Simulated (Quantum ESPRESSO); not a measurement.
# AlP (F-43m) in Quantum ESPRESSO: further runs

One crystal, AlP, is run at these levels: PBEsol; tasks: single point.

All numbers are computed with Quantum ESPRESSO 7.5; they aren't measurements. Logs are shortened: lines on timing, memory, paths and dates and some standing lists are left out, and cuts for length are marked.

**What was measured.**

A printed reference work, data compilation reports, for a bulk crystal of AlP at 4.2 K: band gap 2.505 eV (indirect).

The results are compared with them further down.

### Step 1. The crystal as given

The structure is cubic, space group F-43m (No. 216). The conventional cell has a = 5.451 Å, b = 5.451 Å, c = 5.451 Å, α = 90.00°, β = 90.00°, γ = 90.00°. P (site symmetry -43m) is surrounded by 4 Al at 2.36 Å. Around Al (site symmetry -43m) lie 4 P at 2.36 Å.

### Step 2. Single point, PBEsol

scf.in

```
&CONTROL
  calculation = 'scf'
  prefix = 'pwscf'
  outdir = './tmp'
  pseudo_dir = './pseudo'
/
&SYSTEM
  ibrav = 0
  nat = 2
  ntyp = 2
  ecutwfc = 44
  nbnd = 9
  occupations = 'smearing'
  smearing = 'fd'
  degauss = 0.00367493
  force_symmorphic = .true.
/
&ELECTRONS
  conv_thr = 4d-10
  electron_maxstep = 120
  mixing_beta = 0.5
/
ATOMIC_SPECIES
P     30.9738 P.upf
Al    26.9815 Al.upf
CELL_PARAMETERS angstrom
   0.0000000000    2.7255000000    2.7255000000
   2.7255000000    0.0000000000    2.7255000000
   2.7255000000    2.7255000000    0.0000000000
ATOMIC_POSITIONS crystal
P      0.7500000000    0.7500000000    0.7500000000
Al     0.0000000000    0.0000000000    0.0000000000
K_POINTS automatic
18 18 18 0 0 0
```

nscf.in

```
&CONTROL
  calculation = 'nscf'
  prefix = 'pwscf'
  outdir = './tmp'
  pseudo_dir = './pseudo'
/
&SYSTEM
  ibrav = 0
  nat = 2
  ntyp = 2
  ecutwfc = 44
  nbnd = 29
  occupations = 'fixed'
  force_symmorphic = .true.
/
&ELECTRONS
  conv_thr = 1d-08
  diago_full_acc = .true.
  diago_thr_init = 1d-06
/
ATOMIC_SPECIES
P     30.9738 P.upf
Al    26.9815 Al.upf
CELL_PARAMETERS angstrom
   0.0000000000    2.7255000000    2.7255000000
   2.7255000000    0.0000000000    2.7255000000
   2.7255000000    2.7255000000    0.0000000000
ATOMIC_POSITIONS crystal
P      0.7500000000    0.7500000000    0.7500000000
Al     0.0000000000    0.0000000000    0.0000000000
K_POINTS automatic
18 18 18 0 0 0
```

Potentials or basis: PseudoDojo 0.4.1 SR PBEsol standard.

On the command line:

```bash
OMP_NUM_THREADS=1 pw.x -in scf.in > scf.out
OMP_NUM_THREADS=1 pw.x -in nscf.in > nscf.out
```

scf.out:

```text
This program is part of the open-source Quantum ESPRESSO suite
     for quantum simulation of materials; please cite
[... 9 lines left out ...]
     --------------------
     sticks:   dense  smooth     PW     G-vecs:    dense   smooth      PW
     Sum         649     649    199                10849    10849    1917

     Using Slab Decomposition

     bravais-lattice index     =            0
     lattice parameter (alat)  =       7.2838  a.u.
     unit-cell volume          =     273.2531 (a.u.)^3
     number of atoms/cell      =            2
     number of atomic types    =            2
     number of electrons       =         8.00
     number of Kohn-Sham states=            9
     kinetic-energy cutoff     =      44.0000  Ry
     charge density cutoff     =     176.0000  Ry
     scf convergence threshold =      4.0E-10
     mixing beta               =       0.5000
     number of iterations used =            8  plain     mixing
     Exchange-correlation= PBESOL
                           (   1   4  10   8   0   0   0)

     celldm(1)=   7.283834  celldm(2)=   0.000000  celldm(3)=   0.000000
     celldm(4)=   0.000000  celldm(5)=   0.000000  celldm(6)=   0.000000

     crystal axes: (cart. coord. in units of alat)
               a(1) = (   0.000000   0.707107   0.707107 )
               a(2) = (   0.707107   0.000000   0.707107 )
               a(3) = (   0.707107   0.707107   0.000000 )

     reciprocal axes: (cart. coord. in units 2 pi/alat)
               b(1) = ( -0.707107  0.707107  0.707107 )
               b(2) = (  0.707107 -0.707107  0.707107 )
               b(3) = (  0.707107  0.707107 -0.707107 )

     PseudoPot. # 1 for P  read from file:
     P.upf
     Pseudo is Norm-conserving + core correction, Zval =  5.0
     Generated using ONCVPSP code by D. R. Hamann
     Using radial grid of 1298 points,  6 beta functions with:
                l(1) =   0
                l(2) =   0
                l(3) =   1
                l(4) =   1
                l(5) =   2
                l(6) =   2

     PseudoPot. # 2 for Al read from file:
     Al.upf
     Pseudo is Norm-conserving + core correction, Zval =  3.0
     Generated using ONCVPSP code by D. R. Hamann
     Using radial grid of 1876 points,  6 beta functions with:
                l(1) =   0
                l(2) =   0
                l(3) =   1
                l(4) =   1
                l(5) =   2
                l(6) =   2

     atomic species   valence    mass     pseudopotential
     P                 5.00    30.97380     P ( 1.00)
     Al                3.00    26.98150     Al( 1.00)

     24 Sym. Ops. (no inversion) found

   Cartesian axes

     site n.     atom                  positions (alat units)
         1        P      tau(   1) = (   1.0606602   1.0606602   1.0606602  )
         2        Al     tau(   2) = (   0.0000000   0.0000000   0.0000000  )

     number of k points=   195  Fermi-Dirac smearing, width (Ry)=  0.0037

     Number of k-points >= 100: set verbosity='high' to print them.

     Dense  grid:    10849 G-vectors     FFT dimensions: (  32,  32,  32)

     Initial potential from superposition of free atoms

     starting charge       7.9975, renormalised to       8.0000
     Starting wfcs are    8 randomized atomic wfcs +    1 random wfcs

     Self-consistent Calculation

     iteration #  1     ecut=    44.00 Ry     beta= 0.50
     Davidson diagonalization with overlap
     ethr =  1.00E-02,  avg # of iterations =  7.0

     total energy              =     -18.55407834 Ry
     estimated scf accuracy    <       0.08868149 Ry

     iteration #  2     ecut=    44.00 Ry     beta= 0.50
     Davidson diagonalization with overlap
     ethr =  1.11E-03,  avg # of iterations =  1.7

     total energy              =     -18.56646124 Ry
     estimated scf accuracy    <       0.00669601 Ry

     iteration #  3     ecut=    44.00 Ry     beta= 0.50
     Davidson diagonalization with overlap
     ethr =  8.37E-05,  avg # of iterations =  4.7

     total energy              =     -18.56665093 Ry
     estimated scf accuracy    <       0.00116435 Ry

     iteration #  4     ecut=    44.00 Ry     beta= 0.50
     Davidson diagonalization with overlap
     ethr =  1.46E-05,  avg # of iterations =  2.7

     total energy              =     -18.56672296 Ry
     estimated scf accuracy    <       0.00000995 Ry

     iteration #  5     ecut=    44.00 Ry     beta= 0.50
     Davidson diagonalization with overlap
     ethr =  1.24E-07,  avg # of iterations =  4.0

     total energy              =     -18.56673086 Ry
     estimated scf accuracy    <       0.00000253 Ry

     iteration #  6     ecut=    44.00 Ry     beta= 0.50
     Davidson diagonalization with overlap
     ethr =  3.17E-08,  avg # of iterations =  1.5

     total energy              =     -18.56673127 Ry
     estimated scf accuracy    <       0.00000002 Ry

     iteration #  7     ecut=    44.00 Ry     beta= 0.50
     Davidson diagonalization with overlap
     ethr =  2.55E-10,  avg # of iterations =  4.0

     total energy              =     -18.56673129 Ry
     estimated scf accuracy    <       0.00000002 Ry

     iteration #  8     ecut=    44.00 Ry     beta= 0.50
     Davidson diagonalization with overlap
     ethr =  2.55E-10,  avg # of iterations =  1.6

     End of self-consistent calculation

     Number of k-points >= 100: set verbosity='high' to print the bands.

     the Fermi energy is     5.7796 ev

!    total energy              =     -18.56673130 Ry
     estimated scf accuracy    <          1.7E-10 Ry
     smearing contrib. (-TS)   =      -0.00000000 Ry
     internal energy E=F+TS    =     -18.56673130 Ry

     The total energy is F=E-TS. E is the sum of the following terms:
     one-electron contribution =       3.35308595 Ry
     hartree contribution      =       1.80901750 Ry
     xc contribution           =      -6.26012419 Ry
     ewald contribution        =     -17.46871055 Ry

     convergence has been achieved in   8 iterations

=------------------------------------------------------------------------------=
   JOB DONE.
=------------------------------------------------------------------------------=
```

Run time: 66 s. Hardware: 1 thread of Arm Neoverse V2, shared host; peak memory 0.07 GiB.

What came out:

```
Band gap on the k mesh, mean-field level : 1.43 eV, indirect (least direct gap 3.21 eV)
```

Levels at points of the mesh, in eV from the valence-band top:
| k point | band 2 | band 3 | band 4 | band 5 | band 6 | band 7 |
| --- | --- | --- | --- | --- | --- | --- |
| (0.00, 0.00, 0.00) | 0.00 | 0.00 | 0.00 | 3.21 | 4.51 | 4.51 |
| (0.00, 0.00, -0.50) | -5.60 | -0.77 | -0.77 | 2.74 | 4.74 | 4.74 |
| (0.00, -0.50, -0.50) | -5.36 | -2.14 | -2.14 | 1.43 | 2.37 | 11.01 |

### Step 3. Single point, PBEsol

Edit scf.in of step 2 so:

```diff
@@ -33,2 +33,2 @@
 K_POINTS automatic
-18 18 18 0 0 0
+8 8 8 0 0 0
```

Edit nscf.in of step 2 so:

```diff
@@ -11,3 +11,3 @@
   ecutwfc = 44
-  nbnd = 29
+  nbnd = 124
   occupations = 'fixed'
@@ -31,2 +31,2 @@
 K_POINTS automatic
-18 18 18 0 0 0
+6 6 6 0 0 0
```

Potentials or basis: PseudoDojo 0.4.1 SR PBEsol standard.

On the command line:

```bash
OMP_NUM_THREADS=1 pw.x -in scf.in > scf.out
OMP_NUM_THREADS=1 pw.x -in nscf.in > nscf.out
```

Run time: 23 s. Hardware: 1 thread of Arm Neoverse V2, shared host; peak memory 0.05 GiB.

Results (log left out):

```
Band gap on the k mesh, mean-field level : 1.43 eV, indirect (least direct gap 3.21 eV)
```

Levels at points of the mesh, in eV from the valence-band top:
| k point | band 1 | band 2 | band 3 | band 4 | band 5 | band 6 | band 7 | band 8 | band 9 |
| --- | --- | --- | --- | --- | --- | --- | --- | --- | --- |
| (0.00, 0.00, 0.00) | -11.56 | 0.00 | 0.00 | 0.00 | 3.21 | 4.51 | 4.51 | 4.51 | 8.78 |
| (0.00, 0.00, -0.50) | -9.85 | -5.61 | -0.77 | -0.77 | 2.74 | 4.74 | 4.74 | 8.09 | 11.47 |
| (0.00, -0.50, -0.50) | -9.18 | -5.36 | -2.14 | -2.14 | 1.43 | 2.37 | 11.01 | 11.01 | 11.97 |

(Part 1 of 2 ends here.)
